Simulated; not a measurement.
Level of theory: DFT PBE, scalar-relativistic, plane waves, PAW. Settings: cutoff 420 eV, Γ-centred meshes spaced at most about 0.3 Å⁻¹, and about 0.25 Å⁻¹ or finer for metals (2π included), Gaussian smearing. No spin polarisation.

These are static total energies at zero pressure.

Two relaxed structures of YbIr2:

A.

```cif
data_structure
_symmetry_space_group_name_H-M 'Cmcm'
_symmetry_Int_Tables_number 63
_cell_length_a 9.8560
_cell_length_b 5.2030
_cell_length_c 4.5997
_cell_angle_alpha 90.000
_cell_angle_beta 90.000
_cell_angle_gamma 90.000
_cell_volume 235.88
loop_
_atom_site_label
_atom_site_type_symbol
_atom_site_symmetry_multiplicity
_atom_site_Wyckoff_symbol
_atom_site_fract_x
_atom_site_fract_y
_atom_site_fract_z
_atom_site_occupancy
Yb1 Yb 4 c 0.00000 0.75387 0.75000 1
Ir1 Ir 8 g 0.77918 0.12978 0.75000 1
```

B.

```cif
data_structure
_symmetry_space_group_name_H-M 'Fd-3m:1'
_symmetry_Int_Tables_number 227
_cell_length_a 7.5511
_cell_length_b 7.5511
_cell_length_c 7.5511
_cell_angle_alpha 90.000
_cell_angle_beta 90.000
_cell_angle_gamma 90.000
_cell_volume 430.56
loop_
_atom_site_label
_atom_site_type_symbol
_atom_site_symmetry_multiplicity
_atom_site_Wyckoff_symbol
_atom_site_fract_x
_atom_site_fract_y
_atom_site_fract_z
_atom_site_occupancy
Yb1 Yb 8 a 0.50000 0.00000 0.50000 1
Ir1 Ir 16 d 0.12500 0.62500 0.12500 1
```

Question: Which form is favoured at zero pressure, and by what margin per atom?

Answer: B is lower, by 300 meV/atom. A has space group Cmcm (No. 63), 19.7 Å³/atom and no gap on its mesh; B has the cubic Laves (C15) type, space group Fd-3m (No. 227), 17.9 Å³/atom and no gap. Counting all near atoms (those within 1.25 times the shortest distance at each site; a plus sign parts nearer from farther groups), A has Yb 4+8, Ir 8+2 and B has Yb 16, Ir 6+6. The denser one is the lower, and pressure would at first widen the difference. In A, around Yb lie 4 Ir at 2.83–2.93 Å, 4 Ir at 3.22 Å and 4 Yb at 3.44–3.50 Å; Ir has 6 Ir at 2.66–2.68 Å, 2 Yb at 2.83–2.93 Å and 2 Yb at 3.22 Å. In B, Yb has 12 Ir at 3.13 Å and 4 Yb at 3.27 Å; Ir is surrounded by 6 Ir at 2.67 Å and 6 Yb at 3.13 Å. Origin: A, invented; B, reached from a cell as deposited in COD, among other starts.

These runs have no spin–orbit coupling, which can matter for Ir. The 4f shell of Yb is treated without a Hubbard U. Cells relaxed within their symmetry can be saddle points.
